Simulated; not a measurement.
# TiW under changes of volume

One of the cells (16.055 Å³/atom); the others are scaled copies at fixed shape and fractional positions:

```
W Ti
1.0
     1.59373   -2.25463    0.00000
     1.59373    2.25463    0.00000
     0.00000    0.00000    4.46812
W Ti
1 1
Cartesian
  1.5937 0.0000 2.2341
  0.0000 0.0000 0.0000
```

The cell comes from a database or a generator and needn't be the stable form of this composition.

| Item | Value |
| --- | --- |
| Program | unnamed code |
| Functional | r2SCAN |
| Potentials or basis | all-electron LAPW, scalar-relativistic |
| Cutoff | 281 eV (chosen from the basis error) |
| Basis error allowed | 0.001 eV/atom |
| k mesh | 10 × 10 × 6 |
| Occupations | fermi-dirac, width 0.05 eV |
| Spin | no spin polarisation |

```tsv
volume (Å³/atom)	energy over the lowest point (meV/atom)	pressure (GPa)
15.092	?	?
15.413	14.23	8.2
15.734	2.62	3.5
16.055	0.00	-0.8
16.376	5.57	-4.6
16.697	18.57	-8.1
17.018	38.29	-11.3
```

Problem. What does the run at 15.092 Å³/atom give?

Solution. Energy over the lowest point 35.62 meV/atom; pressure 13.3 GPa.

Worked out: A Birch-Murnaghan fit of order 3 (a polynomial in V^(-2/3)) to the other rows has its minimum at 15.99 Å³/atom with B0 = V·E''(V) = 207 GPa and B' = 3.8 at fixed shape and positions, which overstates the stiffness. It gives 35.79 meV/atom at 15.092 Å³/atom, against the run's 35.62, and -dE/dV = 13.4 GPa, against 13.3.

Energies are extrapolated to zero smearing.

The runs don't all hold the same shells in valence.

Cost: 7 timed runs behind this (r2SCAN single point; inputs of 2 atoms) took 42 to 50 s of wall time each (median 48 s), on one thread of Arm Neoverse V1. Launch command: `dft run input.yaml --threads 1 --pin off --max-ram 3072MiB --backend cpu --events-out ev --progress --plain --runs-dir out`. The hosts were shared, so the times are rough. The program was a development build.
